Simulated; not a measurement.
# Relaxation of Ti2C

These are results of an electronic-structure code, DFT PBE, scalar-relativistic, plane waves, PAW, not measurements. Settings: 420 eV cutoff, 8×8×8 k-mesh, Gaussian smearing of 0.10 eV, no spin polarisation.

What was changed: biaxial strain in the a-b plane, c and atoms relaxed: +3.0 %.

Command:

```bash
dft run input.yaml --threads 2 --pin off --max-ram 5120MiB --backend cpu --events-out ev --progress --plain --runs-dir out
```

Input:

```yaml
crystal:
  lattice:
    - [0.0, 4.4472826038, 4.4472826038]
    - [4.4472826038, 0.0, 4.4472826038]
    - [4.3091146006, 4.3091146006, 0.1381680032]
  atoms:
    - { symbol: Ti, position: [0.8531302509, 0.382380551, 0.3821086471] }
    - { symbol: Ti, position: [0.382380551, 0.382380551, 0.3821086471] }
    - { symbol: Ti, position: [0.3811006679, 0.3811006679, 0.8566979964] }
    - { symbol: Ti, position: [0.867619449, 0.3968697491, 0.8678913529] }
    - { symbol: Ti, position: [0.867619449, 0.867619449, 0.8678913529] }
    - { symbol: Ti, position: [0.3968697491, 0.867619449, 0.8678913529] }
    - { symbol: Ti, position: [0.8688993321, 0.8688993321, 0.3933020036] }
    - { symbol: Ti, position: [0.382380551, 0.8531302509, 0.3821086471] }
    - { symbol: C, position: [0.625, 0.625, 0.625] }
    - { symbol: C, position: [0.125, 0.625, 0.625] }
    - { symbol: C, position: [0.625, 0.625, 0.125] }
    - { symbol: C, position: [0.625, 0.125, 0.625] }
basis:
  ecutwfc: 420
kpoints:
  mp_grid: { grid: [8, 8, 8] }
hamiltonian:
  xc: pbe
scf:
  occupations: { method: gaussian, width: 0.1 }
output:
  forces: true
  stress: true
  eigenvalues: true
  write_density: true
  write_potential: true
  elf: true
  volumetric_format: npy
relax:
  adjacent_minimum: "off"
  f_tol: 0.008
  max_steps: 40
  cell: { stress_tol: 0.015, fix: [a, b, gamma] }
```

F is the free energy. Steps run on the plane waves of an earlier cell, but the last one, and at times one on the way, on a freshly chosen basis, so a repeated geometry can differ a little in energy. The held parts of the cell keep their stress, so P needn't end at zero.

At step 2 the energy rises: a step can overshoot before the optimiser corrects it.

Steps:

| step | F − F(1) (eV) | largest force component (eV/Å) | V (Å³/atom) | P (GPa) |
| --- | --- | --- | --- | --- |
| 1 | 0.0000 | 0.206 | 13.977 | -5.86 |
| 2 | 0.0287 | 0.179 | 14.266 | -6.55 |
| 3 | -0.0162 | 0.024 | 14.048 | -5.64 |
| 4 | -0.0163 | 0.002 | 14.054 | -5.78 |
| 5 | -0.0163 | 0.000 | 14.053 | -5.76 |
| 6 | -0.0170 | 0.000 | 14.053 | -5.75 |

Relaxed structure:

```yaml
crystal:
  lattice:
    - [0.00000, 4.44728, 4.44728]
    - [4.44728, 0.00000, 4.44728]
    - [4.32462, 4.32462, 0.12266]
  atoms:
    - { symbol: Ti, position: [0.84983, 0.38358, 0.38301] }
    - { symbol: Ti, position: [0.38358, 0.38358, 0.38301] }
    - { symbol: Ti, position: [0.38087, 0.38087, 0.85739] }
    - { symbol: Ti, position: [0.86642, 0.40017, 0.86699] }
    - { symbol: Ti, position: [0.86642, 0.86642, 0.86699] }
    - { symbol: Ti, position: [0.40017, 0.86642, 0.86699] }
    - { symbol: Ti, position: [0.86913, 0.86913, 0.39261] }
    - { symbol: Ti, position: [0.38358, 0.84983, 0.38301] }
    - { symbol: C, position: [0.62500, 0.62500, 0.62500] }
    - { symbol: C, position: [0.12500, 0.62500, 0.62500] }
    - { symbol: C, position: [0.62500, 0.62500, 0.12500] }
    - { symbol: C, position: [0.62500, 0.12500, 0.62500] }
```

The structure is trigonal, space group R-3m (No. 166). Conventional cell: a = 6.289 Å, b = 6.289 Å, c = 14.768 Å, α = 90.00°, β = 90.00°, γ = 120.00°. Ti (site symmetry m) has 3 C at 2.12 Å as nearest neighbours. Ti (site symmetry 3m) is surrounded by 3 C at 2.15 Å. C (site symmetry 2/m) is surrounded by 6 Ti at 2.12 to 2.15 Å. C (site symmetry -3m) is surrounded by 6 Ti at 2.12 Å.

The run converged. Time: 3.3 min on 2 threads of Intel(R) Xeon(R) Processor @ 2.70GHz, with other jobs on the host, peak memory 0.92 GiB.